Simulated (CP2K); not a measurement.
Rh:

```
CELL_PARAMETERS angstrom
2.68397 0.00000 0.00000
1.34198 2.32438 0.00000
1.34198 0.77479 2.19145
ATOMIC_POSITIONS crystal
Rh 0.00000 0.00000 0.00000
```

Base run:

```yaml
Program: CP2K 2026.2
Functional: PBEsol
Potentials_or_basis: POTENTIAL_UZH Rh GTH-PBE-q17; TZVP-MOLOPT-PBE-GTH basis
Density_cutoff: 9184 eV
k_mesh: 12 × 12 × 12
Occupations: fermi-dirac, width 0.05 eV
Spin: no spin polarisation
```

Its results: band gap on the k mesh none (metal or under the smearing width); pressure -1.2 GPa.

Task: The run is repeated on the same cell with these changes: functional from PBEsol to vdW-DF2. What comes out?

Result: Band gap on the k mesh none (metal or under the smearing width); pressure 33.1 GPa.

Caveats: the potentials were made for another functional, which shifts forces and pressure; the basis of atomic orbitals isn't converged, which shifts pressures, moduli and gaps; the pressure on the cell as given is tens of GPa (some runs).

Wall times: PBEsol band structure, 2.3 min; vdW-DF2 band structure, 2.5 min. They ran on one thread of Arm Neoverse V2. Launch command: `OMP_NUM_THREADS=1 cp2k.psmp -i rh_bands.inp -o rh_bands.out`. This isn't a like-for-like benchmark. The hosts were shared with other jobs.
